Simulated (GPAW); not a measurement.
# Ag (Fm-3m) in GPAW: notebook

The runs below take Ag through band structure, equation of state, with PBE, SCAN+D4, vdW-DF-cx, rSCAN, TASK.

Program: GPAW 26.7.0. These are calculated values, not measurements. Logs are shortened: lines on timing, memory, paths and dates and some standing lists are left out, and cuts for length are marked. The log counts tension as positive stress, the text compression.

## 1. The crystal as given

Symmetry: Fm-3m, No. 225, cubic system. The conventional cell has a = 4.085 Å, b = 4.085 Å, c = 4.085 Å, α = 90.00°, β = 90.00°, γ = 90.00°. Ag (site symmetry m-3m) has 12 Ag at 2.89 Å as nearest neighbours.

## 2. Band structure, PBE, spin-orbit coupling, no magnetisation

File run.py:

```python
import numpy as np
import spglib
from ase import Atoms
from ase.dft.bandgap import bandgap
from ase.io import read, write
from ase.units import GPa
from gpaw import GPAW, PW
from gpaw.spinorbit import soc_eigenstates

atoms = read('Ag.cif')
cell, positions, numbers = spglib.find_primitive(
    (atoms.cell[:], atoms.get_scaled_positions(), atoms.numbers), symprec=1e-4)
atoms = Atoms(numbers, cell=cell, scaled_positions=positions, pbc=True)

calc = GPAW(mode=PW(600),
            xc='PBE',
            kpts={'size': (11, 11, 11), 'gamma': True},
            occupations={'name': 'fermi-dirac', 'width': 0.05},
            nbands=18,
            convergence={'density': 1e-05, 'energy': 1e-05},
            maxiter=150,
            txt='gpaw.txt')
atoms.calc = calc
energy = atoms.get_potential_energy()
forces = atoms.get_forces()
stress = atoms.get_stress()
calc.write('gs.gpw')
write('result.traj', atoms)
print(f'Energy: {energy:.6f} eV')
print('Forces (eV/A):')
print(forces.round(4))
print('Stress (GPa):', (stress / GPa).round(3))
print('Fermi level:', round(calc.get_fermi_level(), 4), 'eV')
print(f'Gap: {bandgap(calc)[0]:.4f} eV, direct: {bandgap(calc, direct=True)[0]:.4f} eV')

path = atoms.cell.bandpath('GXWKGLUWLK,UX', npoints=60, eps=1e-4)
bs_calc = calc.fixed_density(kpts=path, symmetry='off', nbands=26,
                             convergence={'bands': 'CBM+6.0', 'eigenstates': 1e-6}, txt='bands.txt')
bs = bs_calc.band_structure()
bs.write('bs.json')
print(f'Gap on the path: {bandgap(bs_calc)[0]:.4f} eV')

soc = soc_eigenstates(bs_calc, theta=90, phi=45)
np.savetxt('soc_bands.dat', soc.eigenvalues(), fmt='%.4f')
mesh = soc_eigenstates('gs.gpw', theta=90, phi=45)
np.savetxt('soc_mesh.dat', mesh.eigenvalues(), fmt='%.4f')
print('Fermi level with spin-orbit coupling:', round(mesh.fermi_level, 4), 'eV')
```

File Ag.cif:

```cif
data_Ag
_cell_length_a 4.08550000
_cell_length_b 4.08550000
_cell_length_c 4.08550000
_cell_angle_alpha 90.00000000
_cell_angle_beta 90.00000000
_cell_angle_gamma 90.00000000
_space_group_name_H-M_alt 'Fm-3m'
_space_group_name_Hall '-F 4 2 3'
_space_group_IT_number 225
loop_
_space_group_symop_operation_xyz
'x,y,z'
'-x,-y,-z'
'-y,x,z'
'y,-x,-z'
'-x,-y,z'
'x,y,-z'
'y,-x,z'
'-y,x,-z'
'x,-y,-z'
'-x,y,z'
'-y,-x,-z'
'y,x,z'
'-x,y,-z'
'x,-y,z'
'y,x,-z'
'-y,-x,z'
'z,x,y'
'-z,-x,-y'
'z,-y,x'
'-z,y,-x'
'z,-x,-y'
'-z,x,y'
'z,y,-x'
'-z,-y,x'
'-z,x,-y'
'z,-x,y'
'-z,-y,-x'
'z,y,x'
'-z,-x,y'
'z,x,-y'
'-z,y,x'
'z,-y,-x'
'y,z,x'
'-y,-z,-x'
'x,z,-y'
'-x,-z,y'
'-y,z,-x'
'y,-z,x'
'-x,z,y'
'x,-z,-y'
'-y,-z,x'
'y,z,-x'
'-x,-z,-y'
'x,z,y'
'y,-z,-x'
'-y,z,x'
'x,-z,y'
'-x,z,-y'
'x,y+1/2,z+1/2'
'-x,-y+1/2,-z+1/2'
'-y,x+1/2,z+1/2'
[... 62 lines left out ...]
'-z+1/2,-x,-y+1/2'
'z+1/2,-y,x+1/2'
'-z+1/2,y,-x+1/2'
'z+1/2,-x,-y+1/2'
'-z+1/2,x,y+1/2'
'z+1/2,y,-x+1/2'
'-z+1/2,-y,x+1/2'
'-z+1/2,x,-y+1/2'
'z+1/2,-x,y+1/2'
'-z+1/2,-y,-x+1/2'
'z+1/2,y,x+1/2'
'-z+1/2,-x,y+1/2'
'z+1/2,x,-y+1/2'
'-z+1/2,y,x+1/2'
'z+1/2,-y,-x+1/2'
'y+1/2,z,x+1/2'
'-y+1/2,-z,-x+1/2'
'x+1/2,z,-y+1/2'
'-x+1/2,-z,y+1/2'
'-y+1/2,z,-x+1/2'
'y+1/2,-z,x+1/2'
'-x+1/2,z,y+1/2'
'x+1/2,-z,-y+1/2'
'-y+1/2,-z,x+1/2'
'y+1/2,z,-x+1/2'
'-x+1/2,-z,-y+1/2'
'x+1/2,z,y+1/2'
'y+1/2,-z,-x+1/2'
'-y+1/2,z,x+1/2'
'x+1/2,-z,y+1/2'
'-x+1/2,z,-y+1/2'
'x+1/2,y+1/2,z'
'-x+1/2,-y+1/2,-z'
'-y+1/2,x+1/2,z'
'y+1/2,-x+1/2,-z'
'-x+1/2,-y+1/2,z'
'x+1/2,y+1/2,-z'
'y+1/2,-x+1/2,z'
'-y+1/2,x+1/2,-z'
'x+1/2,-y+1/2,-z'
'-x+1/2,y+1/2,z'
'-y+1/2,-x+1/2,-z'
'y+1/2,x+1/2,z'
'-x+1/2,y+1/2,-z'
'x+1/2,-y+1/2,z'
'y+1/2,x+1/2,-z'
'-y+1/2,-x+1/2,z'
'z+1/2,x+1/2,y'
'-z+1/2,-x+1/2,-y'
'z+1/2,-y+1/2,x'
'-z+1/2,y+1/2,-x'
'z+1/2,-x+1/2,-y'
'-z+1/2,x+1/2,y'
'z+1/2,y+1/2,-x'
'-z+1/2,-y+1/2,x'
'-z+1/2,x+1/2,-y'
'z+1/2,-x+1/2,y'
'-z+1/2,-y+1/2,-x'
'z+1/2,y+1/2,x'
'-z+1/2,-x+1/2,y'
'z+1/2,x+1/2,-y'
'-z+1/2,y+1/2,x'
'z+1/2,-y+1/2,-x'
'y+1/2,z+1/2,x'
'-y+1/2,-z+1/2,-x'
'x+1/2,z+1/2,-y'
'-x+1/2,-z+1/2,y'
'-y+1/2,z+1/2,-x'
'y+1/2,-z+1/2,x'
'-x+1/2,z+1/2,y'
'x+1/2,-z+1/2,-y'
'-y+1/2,-z+1/2,x'
'y+1/2,z+1/2,-x'
'-x+1/2,-z+1/2,-y'
'x+1/2,z+1/2,y'
'y+1/2,-z+1/2,-x'
'-y+1/2,z+1/2,x'
'x+1/2,-z+1/2,y'
'-x+1/2,z+1/2,-y'
loop_
_atom_site_label
_atom_site_type_symbol
_atom_site_symmetry_multiplicity
_atom_site_Wyckoff_symbol
_atom_site_fract_x
_atom_site_fract_y
_atom_site_fract_z
_atom_site_occupancy
Ag1 Ag 4 a 0.0000000000 0.0000000000 0.0000000000 1
```

Potentials or basis: GPAW PAW data sets (gpaw-data 1.2.1), pw.

Command:

```console
$ OMP_NUM_THREADS=1 python run.py
```

gpaw.txt:

```text
__  _  _
 | _ |_)|_||  |
 |__||  | ||/\| - 26.7.0

Input parameters:
  mode=PW(ecut=600.0),
  convergence={'density': 1e-05, 'energy': 1e-05},
  kpts=MonkhorstPack(size=(11, 11, 11), gamma=True),
  maxiter=150,
  nbands=18,
  occupations=Occupations(name='fermi-dirac', width=0.05),
  xc=XC(name='PBE')

Diagonalizing LCAO Hamiltonian
Converting LCAO to pw mode

       Ag

Atoms  # Å, Bohr magnetons
|   | symbol |        x |        y |        z |    initial magnetic moments |
|---|--------|----------|----------|----------|-----------------------------|
| 0 |     Ag | 0.000000 | 0.000000 | 0.000000 | ( 0.0000,  0.0000,  0.0000) |

Unit cell  # Å
| periodic |        x |        y |        z |  lengths |    angles |
|----------|----------|----------|----------|----------|-----------|
|      yes | 0.000000 | 2.042750 | 2.042750 | 2.888885 | 60.000000 |
|      yes | 2.042750 | 0.000000 | 2.042750 | 2.888885 | 60.000000 |
|      yes | 2.042750 | 2.042750 | 0.000000 | 2.888885 | 60.000000 |

Number of symmetries: 48
Symmetry operations  # r_c * U_cc + t_c -> r_c
|    | kind |            matrix            |
|----|------|------------------------------|
|  0 |  σ   |  1, 0, 0,  1, 0,-1,  1,-1, 0 |
|  1 |  C2  |  1, 0, 0,  1,-1, 0,  1, 0,-1 |
|  2 |  E   |  1, 0, 0,  0, 1, 0,  0, 0, 1 |
|  3 |  σ   |  1, 0, 0,  0, 0, 1,  0, 1, 0 |
|  4 |  C4  |  1, 0,-1,  1, 0, 0,  1,-1, 0 |
|  5 |  S6  |  1, 0,-1,  1,-1, 0,  1, 0, 0 |
|  6 |  σ   |  1, 0,-1,  0, 1,-1,  0, 0,-1 |
|  7 |  C3  |  1, 0,-1,  0, 0,-1,  0, 1,-1 |
|  8 |  S6  |  1,-1, 0,  1, 0, 0,  1, 0,-1 |
|  9 |  C4  |  1,-1, 0,  1, 0,-1,  1, 0, 0 |
| 10 |  C3  |  1,-1, 0,  0,-1, 1,  0,-1, 0 |
| 11 |  σ   |  1,-1, 0,  0,-1, 0,  0,-1, 1 |
| 12 |  σ   |  0, 1, 0,  1, 0, 0,  0, 0, 1 |
| 13 |  C4  |  0, 1, 0,  0, 1,-1, -1, 1, 0 |
| 14 |  C3  |  0, 1, 0,  0, 0, 1,  1, 0, 0 |
| 15 |  S6  |  0, 1, 0, -1, 1, 0,  0, 1,-1 |
| 16 |  C2  |  0, 1,-1,  1, 0,-1,  0, 0,-1 |
| 17 |  σ   |  0, 1,-1,  0, 1, 0, -1, 1, 0 |
| 18 |  S4  |  0, 1,-1,  0, 0,-1,  1, 0,-1 |
| 19 |  C4  |  0, 1,-1, -1, 1, 0,  0, 1, 0 |
| 20 |  C3  |  0, 0, 1,  1, 0, 0,  0, 1, 0 |
| 21 |  σ   |  0, 0, 1,  0, 1, 0,  1, 0, 0 |
| 22 |  S6  |  0, 0, 1,  0,-1, 1, -1, 0, 1 |
| 23 |  C4  |  0, 0, 1, -1, 0, 1,  0,-1, 1 |
| 24 |  S4  |  0, 0,-1,  1, 0,-1,  0, 1,-1 |
| 25 |  C3  |  0, 0,-1,  0, 1,-1,  1, 0,-1 |
| 26 |  C2  |  0, 0,-1,  0,-1, 0, -1, 0, 0 |
| 27 |  S6  |  0, 0,-1, -1, 0, 0,  0,-1, 0 |
| 28 |  S4  |  0,-1, 1,  1,-1, 0,  0,-1, 0 |
| 29 |  C4  |  0,-1, 1,  0, 0, 1, -1, 0, 1 |
| 30 |  C2  |  0,-1, 1,  0,-1, 0,  1,-1, 0 |
| 31 |  σ   |  0,-1, 1, -1, 0, 1,  0, 0, 1 |
| 32 |  C3  |  0,-1, 0,  1,-1, 0,  0,-1, 1 |
| 33 |  S6  |  0,-1, 0,  0, 0,-1, -1, 0, 0 |
| 34 |  S4  |  0,-1, 0,  0,-1, 1,  1,-1, 0 |
| 35 |  C2  |  0,-1, 0, -1, 0, 0,  0, 0,-1 |
| 36 |  C2  | -1, 1, 0,  0, 1, 0,  0, 1,-1 |
| 37 |  S6  | -1, 1, 0,  0, 1,-1,  0, 1, 0 |
| 38 |  S4  | -1, 1, 0, -1, 0, 1, -1, 0, 0 |
| 39 |  C3  | -1, 1, 0, -1, 0, 0, -1, 0, 1 |
| 40 |  S6  | -1, 0, 1,  0, 0, 1,  0,-1, 1 |
| 41 |  C2  | -1, 0, 1,  0,-1, 1,  0, 0, 1 |
| 42 |  C3  | -1, 0, 1, -1, 1, 0, -1, 0, 0 |
| 43 |  S4  | -1, 0, 1, -1, 0, 0, -1, 1, 0 |
| 44 |  C2  | -1, 0, 0,  0, 0,-1,  0,-1, 0 |
| 45 |  i   | -1, 0, 0,  0,-1, 0,  0, 0,-1 |
| 46 |  σ   | -1, 0, 0, -1, 1, 0, -1, 0, 1 |
| 47 |  C2  | -1, 0, 0, -1, 0, 1, -1, 1, 0 |

BZ-sampling:
  Number of BZ points: 1331
  Number of IBZ points: 56

  Monkhorst-Pack size: [11, 11, 11]
  Monkhorst-Pack shift: [0, 0, 0]

K-points  # in reciprocal-cell coordinates
|     |                                coordinates |     weight |
|-----|--------------------------------------------|------------|
|   0 | (  0.00000000,   0.00000000,   0.00000000) | 0.00075131 |
|   1 | (  0.09090909,   0.09090909,   0.00000000) | 0.00450789 |
|   2 | (  0.09090909,   0.09090909,   0.09090909) | 0.00601052 |
|   3 | (  0.18181818,   0.09090909,   0.09090909) | 0.00901578 |
|   4 | (  0.18181818,   0.18181818,   0.00000000) | 0.00450789 |
|   5 | (  0.18181818,   0.18181818,   0.09090909) | 0.01803156 |
|   6 | (  0.18181818,   0.18181818,   0.18181818) | 0.00601052 |
|   7 | (  0.27272727,   0.18181818,   0.09090909) | 0.01803156 |
|   8 | (  0.27272727,   0.18181818,   0.18181818) | 0.01803156 |
|   9 | (  0.27272727,   0.27272727,   0.00000000) | 0.00450789 |
| ... |                                            |            |
|  55 | (  0.45454545,   0.45454545,   0.45454545) | 0.00601052 |

Plane wave coefficients: 578
Cutoff: 600.0 eV

Spin-components: 1 (collinear spins)
Bands:           18
Projectors:      6
Spin-degeneracy: 2
Datatype:        complex128

Parallelization:
  kpt:    1
  domain: 1
  band:   1

Density:
  Valence electrons: 17.0
  Components: 1
  Grid points: [18 18 18]
  Charge: 0.0  # |e|

Potential:
  Grid points: [18 18 18]

species:
  Ag:
    name:    Silver
    Z:       47.0
    valence: 17
    core:    30
    charge:  0.0  # [|e|]
    compensation charges:
      type: gauss
      rc: 0.40  # [Å]
      lmax: 2
    cutoffs:
      filter: 2.35  # [Å]
      core: 2.19  # [Å]
    projectors
    | kind |    occ | energy [eV] | rcut [Å] |
    |------|--------|-------------|----------|
    |   5s |  1.000 |      -4.401 |    1.286 |
    |   4p |  6.000 |     -58.577 |    1.328 |
    |   5p |  0.000 |      -0.738 |    1.328 |
    |   4d | 10.000 |      -7.446 |    1.180 |
    |    s |        |      22.811 |    1.286 |
    |    d |        |      19.766 |    1.180 |

    Using partial waves for Ag as LCAO basis

Reference energy: -144597.826354  # eV

eigensolver:
  PPCG
  Converge bands: occupied
  niter=2

density mixing:
  MSR1-Mixer
  Pratt-step length: 0.05
  Maximum mixing coefficient: 0.75
  Old densities: 10
  SVD Regularization: 0.005
  Good broyden scale: 1.0
  Trust region scale: 1.0
  Backstep threshold: 4.0
  History deletion threshold: 6.0
  Fourier metric: weight=20.0, sigma=0.015

occupation numbers:
  Fermi-Dirac:
    width: 0.0500  # eV

poisson solver:
  ecut: 4800.0  # eV

xc functional:
  name: PBE with 2 nearest neighbor stencil

convergence criteria:
- Maximum integral of absolute [dens]ity change: 1e-05 electrons / valence electron
- Maximum [total energy] change in last 3 cyles: 1e-05 eV / valence electron
- Maximum integral of absolute [eigenst]ate change: 4e-08 eV^2 / valence electron
maximum number of iterations: 150

SCF iterations
|iter     | |      energy | eigst |  dens |
|---------|-|-------------|-------|-------|
|iter:   1| |   -3.116728 | -0.63 |       |
|iter:   2| |   -3.052884 | -3.48 | -1.31 |
|iter:   3| |   -2.862252 | -3.10 | -1.36 |
|iter:   4| |   -2.859764 | -4.33 | -2.13 |
|iter:   5| |   -2.859012 | -4.31 | -2.40 |
|iter:   6| |   -2.859014 | -7.07 | -3.87 |
|iter:   7| |   -2.859016c| -7.43c| -4.14 |
|iter:   8| |   -2.859016c| -8.94c| -5.45c|

Converged in 8 steps
Energy contributions relative to reference atoms: (reference = -144597.826354)

Energy contributions:
  Kinetic:          -0.687840
  Coulomb:          -0.455852
  Zero:              0.169524
  External:          0.000000
  Xc:               -1.883546
  Entropy:          -0.002604
  Spinorbit:         0.000000
  ----------------------------
  Free energy:      -2.860318
  Extrapolated:     -2.859016

dipole moment: (-12.760669, -12.760669, -12.760669)  # |e|*Ang

Fermi level: 8.507
Eigenvalues  # (at kpt = [0.000, 0.000, 0.000])
| band index |      eig [eV] | occ [0-2] |
|------------|---------------|-----------|
|          0 |       -47.127 |     2.000 |
|          1 |       -47.127 |     2.000 |
|          2 |       -47.127 |     2.000 |
|          3 |         0.476 |     2.000 |
|          4 |         3.482 |     2.000 |
|          5 |         3.482 |     2.000 |
[... 10 lines left out ...]
|         16 |        33.527 |     0.000 |
|         17 |        38.782 |     0.000 |

No gap
No difference between direct/indirect transitions

Forces  # eV/Ang
|       x |        y |        z |
|---------|----------|----------|
| 0.00000 | -0.00000 | -0.00000 |  # Ag   0

Stress tensor  # eV/Ang^3
|         x |         y |         z |
|-----------|-----------|-----------|
| -0.026999 |  0.000000 |  0.000000 |
|  0.000000 | -0.026999 | -0.000000 |
|  0.000000 | -0.000000 | -0.026999 |

# Writing to gs.gpw (mode='')
```

Wall time 20 s (1 thread of Arm Neoverse V2, shared host); peak memory 0.23 GiB.

Results:

```yaml
Free_energy: -2.8603 eV
Pressure: 4.3 GPa
Band_gap_along_the_path: none (metal or under the smearing width)
```

Levels at the corners of the path, in eV from the Fermi level:
| point | band 12 | band 13 | band 14 | band 15 | band 16 | band 17 | band 18 | band 19 | band 20 |
| --- | --- | --- | --- | --- | --- | --- | --- | --- | --- |
| Γ | -5.21 | -4.82 | -4.82 | -3.93 | -3.93 | -3.93 | -3.93 | 15.98 | 15.98 |
| X | -3.28 | -3.10 | -3.10 | -2.76 | -2.76 | 1.32 | 1.32 | 6.52 | 6.52 |
| W | -5.22 | -3.94 | -3.94 | -2.95 | -2.95 | 5.56 | 5.56 | 5.88 | 5.88 |
| K | -4.33 | -3.77 | -3.77 | -3.21 | -3.21 | 4.04 | 4.04 | 5.03 | 5.03 |
| Γ | -5.21 | -4.82 | -4.82 | -3.93 | -3.93 | -3.93 | -3.93 | 15.98 | 15.98 |
| L | -4.87 | -3.28 | -3.28 | -3.06 | -3.06 | -0.67 | -0.67 | 3.39 | 3.39 |
| U | -4.33 | -3.77 | -3.77 | -3.21 | -3.21 | 4.04 | 4.04 | 5.03 | 5.03 |
| W | -5.22 | -3.94 | -3.94 | -2.95 | -2.95 | 5.56 | 5.56 | 5.88 | 5.88 |
| L | -4.87 | -3.28 | -3.28 | -3.06 | -3.06 | -0.67 | -0.67 | 3.39 | 3.39 |
| K | -4.33 | -3.77 | -3.77 | -3.21 | -3.21 | 4.04 | 4.04 | 5.03 | 5.03 |
| U | -4.33 | -3.77 | -3.77 | -3.21 | -3.21 | 4.04 | 4.04 | 5.03 | 5.03 |
| X | -3.28 | -3.10 | -3.10 | -2.76 | -2.76 | 1.32 | 1.32 | 6.52 | 6.52 |

Caveat: spin-orbit coupling was added after a scalar SCF, so levels and gaps hold it while energy, forces, pressure and moments don't; this program's spin-orbit splittings come out too wide for heavy elements.

## 3. Equation of state, SCAN+D4

File run.py:

```python
from ase.calculators.mixing import SumCalculator
from ase.eos import EquationOfState
from ase.io import Trajectory, read
from ase.units import GPa
from dftd4.ase import DFTD4
from gpaw import GPAW, PW

atoms = read('Ag.xyz')

traj = Trajectory('eos.traj', 'w')
volumes, energies = [], []
for x in [0.94, 0.96, 0.98, 1.0, 1.02, 1.04, 1.06]:
    a = atoms.copy()
    a.set_cell(atoms.cell * x**(1 / 3), scale_atoms=True)
    calc = GPAW(mode=PW(600),
                xc='MGGA_X_SCAN+MGGA_C_SCAN',
                kpts={'size': (11, 11, 11), 'gamma': True},
                occupations={'name': 'fermi-dirac', 'width': 0.05},
                nbands=18,
                convergence={'density': 1e-05, 'energy': 1e-05},
                maxiter=150,
                txt=f'eos-{x:.2f}.txt')
    a.calc = SumCalculator([calc, DFTD4(method='scan')])
    energies.append(a.get_potential_energy())
    volumes.append(a.get_volume())
    p = -a.get_stress()[:3].mean() / GPa
    calc.write(f'eos-{x:.2f}.gpw')
    traj.write(a)
    print(f'{x:.2f} {volumes[-1]:10.4f} A^3 {energies[-1]:14.6f} eV {p:9.3f} GPa', flush=True)

v0, e0, B = EquationOfState(volumes, energies, eos='birchmurnaghan').fit()
print(f'V0 = {v0:.4f} A^3, E0 = {e0:.6f} eV, B0 = {B / GPa:.2f} GPa')
```

File Ag.xyz:

```xyz
1
Lattice="0.0000000000 2.0427500000 2.0427500000 2.0427500000 0.0000000000 2.0427500000 2.0427500000 2.0427500000 0.0000000000" Properties=species:S:1:pos:R:3 pbc="T T T"
Ag     0.0000000000      0.0000000000      0.0000000000
```

Potentials or basis: GPAW PAW data sets (gpaw-data 1.2.1), pw.

Command:

```console
$ OMP_NUM_THREADS=1 python run.py
```

It took 4.9 min on 1 thread of Arm Neoverse V2, shared host; peak memory 0.64 GiB.

It converged, with:

* Equilibrium volume: 16.86 Å³/atom (rough: see the caveat)
* Bulk modulus: 117 GPa (rough)

Energy against volume, from the lowest point:
| volume (Å³/atom) | energy (meV/atom) |
| --- | --- |
| 16.025 | 16.95 |
| 16.366 | 5.14 |
| 16.707 | 0.00 |
| 17.048 | 0.17 |
| 17.389 | 4.88 |
| 17.730 | 13.57 |
| 18.071 | 25.66 |

Caveat: the PAW data sets were made with another functional, which shifts forces and pressure a little.

(Part 1 of 3 ends here.)
